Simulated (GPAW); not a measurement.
A run of GPAW 26.7.0 is set up as follows.

Contents of run.py:

```python
from ase import Atoms
from ase.filters import FrechetCellFilter
from ase.io import write
from ase.optimize import BFGS
from gpaw import GPAW, PW, setup_paths

setup_paths.insert(0, '.')

atoms = Atoms(['Ga', 'Ga', 'N', 'N'],
              cell=[[3.18, 0.0, 0.0],
                    [-1.59, 2.753960784, 0.0],
                    [0.0, 0.0, 5.166]],
              scaled_positions=[[0.6666666667, 0.3333333333, 0.5],
                                [0.3333333333, 0.6666666667, 0.0],
                                [0.6666666667, 0.3333333333, 0.875],
                                [0.3333333333, 0.6666666667, 0.375]],
              pbc=True)

calc = GPAW(mode=PW(800),
            xc='PBEsol',
            kpts={'size': (7, 7, 4), 'gamma': True},
            occupations={'name': 'fermi-dirac', 'width': 0.05},
            nbands=18,
            convergence={'density': 1e-06, 'energy': 1e-06, 'eigenstates': 1e-10},
            maxiter=150,
            txt='gpaw.txt')
atoms.calc = calc
opt = BFGS(FrechetCellFilter(atoms), trajectory='relax.traj', logfile='-')
done = opt.run(fmax=0.01, steps=60)
calc.write('gs.gpw')
write('result.traj', atoms)
print('Converged:', done)
print('Cell:', atoms.cell.cellpar().round(4))
print('Volume:', round(atoms.get_volume(), 4))
print(atoms.get_scaled_positions().round(5))
```

Potentials or basis: PAW data sets generated in the run's folder for this functional, pw.

The run is started by

```bash
$ gpaw-setup -f PBEsol Ga N
$ OMP_NUM_THREADS=1 python run.py
```

Task: Predict the relaxed cell.

Result: a = 3.224 Å, b = 3.224 Å, c = 5.243 Å, α = 90.00°, β = 90.00°, γ = 120.00°.

Task: Predict the band gap on the k mesh.

Result: 1.75 eV, direct.

Task: What does it give for the space group after relaxing (to 0.05 Å)?

Result: P6_3mc (No. 186).

Final structure:
```cif
data_structure
_symmetry_space_group_name_H-M 'P 1'
_symmetry_Int_Tables_number 1
_cell_length_a 3.2238
_cell_length_b 3.2238
_cell_length_c 5.2426
_cell_angle_alpha 90.000
_cell_angle_beta 90.000
_cell_angle_gamma 120.000
_cell_volume 47.19
loop_
_atom_site_label
_atom_site_type_symbol
_atom_site_fract_x
_atom_site_fract_y
_atom_site_fract_z
_atom_site_occupancy
Ga1 Ga 0.66667 0.33333 0.49899 1
Ga2 Ga 0.33333 0.66667 0.99899 1
N1 N 0.66667 0.33333 0.87601 1
N2 N 0.33333 0.66667 0.37600 1
```

Caveat: the real-space grid changes only in steps as the cell moves. Zero-point motion and thermal expansion aren't in these numbers.

Time and hardware: the PBEsol cell relaxation behind this (4 atoms in its input) took 2.2 min of wall time on one thread of Arm Neoverse V2. The host was shared, so the time is rough.
